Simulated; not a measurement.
# BaF2 (Frankdicksonite) (Fm-3m): further runs, part 2 of 2

The steps go on from the part before.

## 5. Overview

| task | level | cell | smearing | gap on the mesh (eV) | pressure (GPa) | relaxed volume (Å³/atom) |
| --- | --- | --- | --- | --- | --- | --- |
| relaxation of cell and atoms | revPBE | relaxed | fermi-dirac 0.05 eV | 6.84 | 0.0 | 21.14 |
| relaxation of cell and atoms | BLYP | relaxed | fermi-dirac 0.05 eV | 6.64 | 0.0 | 21.00 |
| single point | PBE | as given | gaussian 0.012 eV | 6.83 | 1.3 | - |

Alike in all rows: potentials or basis built-in PAW; no spin polarisation; k mesh 8 × 8 × 8; cutoff (eV) 420.

Caveats: spin-orbit coupling is left out, which moves the levels of the heavy elements; the plane-wave basis is chosen anew once the cell has moved, so the energies of steps on either side of that aren't comparable (some runs); the PAW data sets come from PBE, with cores solved anew for the run's functional, which leaves a small shift of forces and pressure (some runs).

Absolute energies hang on the potentials; compare differences alone.

The PBE single point behind this (3 atoms in its input) needed 0.82 s (wall time) on 2 threads of Arm Neoverse V2, with a peak memory of 0.32 GiB. Launch command: `dft run input.yaml --threads 2 --pin off --max-ram 5632MiB --backend cpu --events-out ev --progress --plain --runs-dir out`. The host was shared, and the program was a development build.
